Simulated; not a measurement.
**Ca2Bi: strain energy, fitted**

Ca2Bi, I4/mmm, a = 4.783 Å, c = 16.821 Å. The structure is a COD entry; whether it is the stable form wasn't checked. The program: PBEsol, PAW, 420 eV, Γ-centred 8×8×2 mesh on 12 atoms, Gaussian smearing 0.10 eV; no spin polarisation. Series: equal strain along all axes, cell held, atoms relaxed; x is the strain in per cent. y is the free energy over the unstrained cell, V0 = 32.068 Å³/atom.

```tsv
x (%)	y (meV/atom)
-3.0	?
-2.0	13.09
-1.0	3.17
0.0	0.00
1.0	3.01
2.0	11.68
3.0	25.51
```

**Question.** Fit y = c2 x² + c3 x³ to the other rows, turn c2 into a modulus, and predict the missing energy.

**Answer.** Least squares on the rows shown. y = 3.0966 x² − 0.087467 x³. In eV per unit strain² c2 is 30.97; the stiffness is B for this strain (E = 9/2 B V0 ε², shape held): 2 × 30.97 × 160.2 / (9 × 32.068) = 34 GPa. At x = -3.0 the fit asked for gives 30.23 meV/atom. The run gave 30.35 meV/atom, so the fit is 0.12 meV/atom too low, a small miss on the scale of the series.

Spin–orbit coupling is left out, which can shift energies with elements as heavy as these.

Wall-clock times with 12 atoms in the input, where recorded: PBEsol single point, 47 s; PBEsol relaxation (6 runs), 1.9 to 2.9 min each. They ran on one thread of Arm Neoverse V2. The times give a sense of scale, and aren't a controlled comparison. The hosts were shared, and the program was a development build.
